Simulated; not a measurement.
## BN: energy along a strain

BN, F-43m, a = 3.610 Å. The compound has several low-lying forms, and this is one of them. The program: r2SCAN, PAW, 500 eV, Γ-centred 12×12×12 mesh on 2 atoms, Gaussian smearing 0.05 eV; no spin polarisation. Cell vectors (Å): 0.000 1.805 1.805; 1.805 0.000 1.805; 1.805 1.805 0.000. The cell is strained by x per cent times the pattern (0 0 0 0 0 1) in the order xx yy zz yz xz xy (engineering shears), with fractional coordinates held. y is the free energy over the start, V0 = 5.879 Å³/atom. Symmetry makes y even in x.

| x (%) | y (meV/atom) |
| --- | --- |
| -6.00 | 31.01 |
| -3.00 | 7.73 |
| 0.00 | 0.00 |
| 0.75 | 0.48 |
| 1.50 | 1.93 |
| 2.25 | ? |
| 3.75 | 12.09 |
| 4.50 | 17.42 |
| 5.25 | 23.72 |

**Question.** Fit y = c2 x² + c4 x⁴ to the other rows, get the stiffness along the pattern, and predict the missing energy.

**Answer.** Least squares on the rows shown. y = 0.85847 x² + 8.0750×10⁻⁵ x⁴. The clamped-ion stiffness p·C·p = 2 × 8.585 eV × 160.2 / 5.879 Å³ = 468 GPa, which is C66 in these axes (C44 of the cubic crystal). At x = 2.25 the fit asked for gives 4.35 meV/atom. The run gave 4.35 meV/atom, the same to the digits shown.

Cost: 9 runs of about 0.44 core-minutes in all, on Intel Xeon 6975P-C (Granite Rapids) (shared hosts).